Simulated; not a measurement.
The calculation used DFT PBE, scalar-relativistic, plane waves, PAW.

Structure of NiBi:

```xyz
4
Lattice="4.1835 0.0000 0.0000 -2.0917 3.6230 0.0000 0.0000 0.0000 5.2483" Properties=species:S:1:pos:R:3 pbc="T T T"
Ni    0.0000    0.0000    2.6242
Ni    0.0000    0.0000    0.0000
Bi    0.0000    2.4153    1.3121
Bi    2.0917    1.2077    3.9363
```

Cutoff 420 eV; k points 12×12×8 on the computed 4-atom cell (Γ-centred); Gaussian smearing, width 0.10 eV; no spin polarisation.

Levels along Γ–M–K–Γ–A–L–H–A | L–M | H–K, in eV from the Fermi level, sorted by energy at each point. Points in fractions of the primitive reciprocal vectors: Γ (0.000 0.000 0.000), M (0.500 0.000 0.000), K (0.333 0.333 0.000), A (0.000 0.000 0.500), L (0.500 0.000 0.500), H (0.333 0.333 0.500).
```
point k (1/Å, with 2π) band 29  band 30  band 31  band 32  band 33  band 34  band 35
    Γ             0.000    -0.90    -0.90     0.21     0.74     0.74     2.31     2.31
    -             0.124    -0.90    -0.90     0.11     0.20     0.50     1.82     2.56
    -             0.248    -0.91    -0.90    -0.78     0.02     0.14     1.26     3.01
    -             0.372    -1.30    -0.92    -0.90    -0.48     0.02     0.72     3.03
    -             0.495    -1.41    -0.93    -0.93    -0.89    -0.18     0.21     2.33
    -             0.619    -1.38    -1.29    -0.93    -0.89    -0.52    -0.25     1.77
    -             0.743    -1.52    -1.36    -0.95    -0.94    -0.89    -0.58     1.45
    M             0.867    -1.61    -1.35    -1.17    -0.94    -0.89    -0.71     1.35
    -             0.939    -1.61    -1.32    -1.17    -0.94    -0.89    -0.66     1.32
    -             1.010    -1.56    -1.24    -1.17    -0.94    -0.89    -0.52     1.23
    -             1.082    -1.50    -1.17    -1.11    -0.93    -0.89    -0.34     1.06
    -             1.153    -1.48    -1.17    -0.95    -0.93    -0.88    -0.14     0.81
    -             1.225    -1.48    -1.16    -0.92    -0.91    -0.71     0.04     0.48
    -             1.296    -1.43    -1.16    -0.92    -0.91    -0.47     0.13     0.20
    K             1.368    -1.37    -1.15    -0.91    -0.91    -0.19    -0.19     0.34
    -             1.511    -1.40    -1.20    -0.92    -0.91    -0.53     0.42     0.44
    -             1.654    -1.30    -1.28    -0.93    -0.90    -0.44     0.88     0.99
    -             1.797    -1.36    -1.08    -0.92    -0.90    -0.22     1.33     1.41
    -             1.940    -1.42    -0.92    -0.90    -0.76    -0.03     1.63     1.86
    -             2.083    -1.00    -0.91    -0.90    -0.25     0.11     1.75     2.23
    -             2.226    -0.90    -0.90    -0.03     0.19     0.40     1.89     2.40
    Γ             2.369    -0.90    -0.90     0.21     0.74     0.74     2.31     2.31
    -             2.454    -0.93    -0.93     0.17     0.80     0.80     2.31     2.31
    -             2.540    -1.02    -1.02     0.04     0.94     0.94     2.31     2.31
    -             2.626    -1.12    -1.12    -0.13     1.15     1.15     1.93     2.29
    -             2.711    -1.23    -1.23    -0.32     1.29     1.37     1.37     2.26
    -             2.797    -1.34    -1.34    -0.48     0.63     1.60     1.60     2.20
    -             2.882    -1.44    -1.44    -0.55     0.04     1.81     1.81     2.11
    A             2.968    -1.55    -1.55    -0.39    -0.39     1.98     1.98     1.98
    -             3.091    -1.54    -1.54    -0.35    -0.35     1.75     1.75     1.85
    -             3.215    -1.54    -1.54    -0.33    -0.33     1.34     1.34     1.56
    -             3.339    -1.52    -1.52    -0.50    -0.50     1.13     1.13     1.21
    -             3.463    -1.50    -1.50    -0.80    -0.80     0.90     0.90     1.14
    -             3.587    -1.47    -1.47    -1.08    -1.08     0.65     0.65     1.19
    -             3.711    -1.45    -1.45    -1.27    -1.27     0.49     0.49     1.23
    L             3.835    -1.44    -1.44    -1.35    -1.35     0.44     0.44     1.25
    -             3.906    -1.44    -1.44    -1.34    -1.34     0.19     0.19     1.58
    -             3.978    -1.45    -1.45    -1.30    -1.30    -0.18    -0.18     2.19
    -             4.049    -1.46    -1.46    -1.26    -1.26    -0.47    -0.47     2.84
    -             4.121    -1.47    -1.47    -1.21    -1.21    -0.67    -0.67     3.45
    -             4.192    -1.49    -1.49    -1.16    -1.16    -0.81    -0.81     3.95
    -             4.264    -1.50    -1.50    -1.11    -1.11    -0.89    -0.89     4.25
    H             4.335    -1.50    -1.50    -1.09    -1.09    -0.92    -0.92     4.35
    -             4.478    -1.48    -1.48    -1.14    -1.14    -0.84    -0.84     4.04
    -             4.622    -1.44    -1.44    -1.10    -1.10    -0.68    -0.68     3.40
    -             4.764    -1.47    -1.47    -0.83    -0.83    -0.42    -0.42     2.71
    -             4.907    -1.51    -1.51    -0.51    -0.51     0.11     0.11     2.12
    -             5.051    -1.54    -1.54    -0.33    -0.33     0.90     0.90     1.80
    -             5.194    -1.54    -1.54    -0.34    -0.34     1.65     1.65     1.85
    A             5.337    -1.55    -1.55    -0.39    -0.39     1.98     1.98     1.98
    L             5.337    -1.44    -1.44    -1.35    -1.35     0.44     0.44     1.25
    -             5.422    -1.44    -1.41    -1.40    -1.26     0.06     0.88     0.89
    -             5.508    -1.51    -1.37    -1.32    -1.17    -0.27     0.51     1.39
    -             5.593    -1.54    -1.35    -1.24    -1.08    -0.52     0.14     1.94
    -             5.679    -1.57    -1.34    -1.19    -1.01    -0.70    -0.20     2.17
    -             5.764    -1.59    -1.34    -1.17    -0.96    -0.81    -0.47     1.77
    -             5.850    -1.60    -1.35    -1.17    -0.94    -0.87    -0.65     1.46
    M             5.935    -1.61    -1.35    -1.17    -0.94    -0.89    -0.71     1.35
    H             5.935    -1.50    -1.50    -1.09    -1.09    -0.92    -0.92     4.35
    -             6.021    -1.50    -1.46    -1.09    -1.09    -0.91    -0.91     4.03
    -             6.106    -1.50    -1.33    -1.07    -1.07    -0.87    -0.87     3.36
    -             6.192    -1.50    -1.22    -1.03    -1.03    -0.81    -0.81     2.60
    -             6.277    -1.51    -1.14    -0.99    -0.99    -0.71    -0.71     1.86
    -             6.363    -1.51    -1.09    -0.95    -0.95    -0.57    -0.57     1.19
    -             6.448    -1.52    -1.10    -0.92    -0.92    -0.36    -0.36     0.63
    K             6.534    -1.37    -1.15    -0.91    -0.91    -0.19    -0.19     0.34
```

Spin-orbit coupling is left out, which matters for the bands of heavy elements. Spin polarisation was left out, and a magnetic state may lie lower.

A ferromagnetic start lost its moments in a first run, so spin was left out; other magnetic orders weren't tried.

The PBE single point behind this (4 atoms in its input) took 63 s of wall time on one thread (processor not recorded). The program was a development build.
